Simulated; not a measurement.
Al: the effect of functional

Al:

```
Al
1.0
     0.00000    2.06452    2.06452
     2.06452    0.00000    2.06452
     2.06452    2.06452    0.00000
Al
1
Cartesian
  0.0000 0.0000 0.0000
```

The cell isn't the ideal one: volume scaled by 1.06.

Alike in all runs:

| Item | Value |
| --- | --- |
| Program | unnamed code |
| Task | single point |
| Potentials or basis | all-electron LAPW, scalar-relativistic |
| Basis error allowed | 0.001 eV/atom |
| k mesh | 11 × 11 × 11 |
| Occupations | fermi-dirac, width 0.05 eV |
| Spin | no spin polarisation |

| functional | cutoff | pressure (GPa) |
| --- | --- | --- |
| LDA | 123 eV (chosen from the basis error) | -7.1 |
| PBEsol | 122 eV (chosen from the basis error) | ? |
| r2SCAN | 122 eV (chosen from the basis error) | -7.1 |

Task: What does the run with functional PBEsol give?

Result: Pressure -5.7 GPa.

Wall-clock times: PBEsol single point, 2.1 s; LDA single point, 2.2 s; r2SCAN single point, 3.8 s. They ran on one thread of AMD EPYC 7R43 (Zen 3). This isn't a like-for-like benchmark. The hosts were shared, and the program was a development build.
